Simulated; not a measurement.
ScF3:

```
Sc F
1.0
     4.01245    0.00000    0.00000
     0.00000    4.01245    0.00000
     0.00000    0.00000    4.01245
Sc F
1 3
Direct
  0.00000 0.00000 0.00000
  0.00000 0.00000 0.50000
  0.00000 0.50000 0.00000
  0.50000 0.00000 0.00000
```

Base run:

| Quantity | Value |
| --- | --- |
| Program | unnamed code |
| Functional | LDA |
| Potentials or basis | all-electron LAPW, scalar-relativistic |
| Cutoff | 355 eV (chosen from the basis error) |
| Basis error allowed | 0.002 eV/atom |
| k mesh | 7 × 7 × 7 |
| Occupations | fermi-dirac, width 0.05 eV |
| Spin | no spin polarisation |

Its results: band gap on the k mesh 6.24 eV, indirect (least direct gap 6.75 eV); pressure -2.9 GPa.

Q: The run is repeated on the same cell with these changes: functional from LDA to r2SCAN. What comes out?

A: Band gap on the k mesh 7.09 eV, indirect (least direct gap 7.58 eV); pressure 1.3 GPa.

r2SCAN gives the wider gap, since meta-GGAs in the generalised Kohn-Sham scheme recover part of the derivative discontinuity.

A k mesh can miss the band edges.

Wall time of the runs with 4 atoms in the input: LDA band structure, 12 s; r2SCAN band structure, 14 s. They ran on 2 threads of Arm Neoverse V1. This isn't a like-for-like benchmark. The hosts were shared, so the times are rough. The program was a development build.
